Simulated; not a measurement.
Space group Immm (No. 71). a = 2.991 Å, b = 3.743 Å, c = 9.203 Å, α = 90.00°, β = 90.00°, γ = 90.00°
```json
{"atom": "Li", "site": "4i", "symmetry": "mm2", "x": "0.5000", "y": "0.5000", "z": "0.7990"}
{"atom": "Pd", "site": "2a", "symmetry": "mmm", "x": "0.0000", "y": "0.0000", "z": "0.0000"}
{"atom": "O", "site": "4j", "symmetry": "mm2", "x": "0.0000", "y": "0.5000", "z": "0.6509"}
```

Equation of state of this Li2PdO2 structure (not necessarily the ground state), with shape and atoms relaxed at each volume where symmetry leaves them free. These are results of DFT r2SCAN, scalar-relativistic, plane waves, PAW, not measurements.

Cutoff 500 eV; k points 12×12×12 on the computed 5-atom cell (Γ-centred); Gaussian smearing, width 0.02 eV; no spin polarisation.

| V (Å³/atom) | E − E(largest V) (meV/atom) | P (GPa) | gap on mesh (eV) |
| --- | --- | --- | --- |
| 9.686 | 2.56 | 6.98 | 1.76 |
| 9.995 | -7.16 | 3.20 | 1.72 |
| 10.304 | -10.16 | 0.01 | 1.67 |
| 10.613 | -7.47 | -2.70 | 1.62 |
| 10.922 | 0.00 | -4.96 | 1.57 |

Fit a third-order Birch–Murnaghan equation to E(V).

V0 = 10.30 Å³/atom, B0 = 98 GPa, B0' = 4.7.

Wall-clock times with 5 atoms in the input, where recorded: r2SCAN cell relaxation, 2.9 min; r2SCAN fixed-volume relaxation (4 runs), 3.3 to 3.8 min each. They ran on one thread (processor not recorded). Each time covers all that its run computed. The program was a development build.
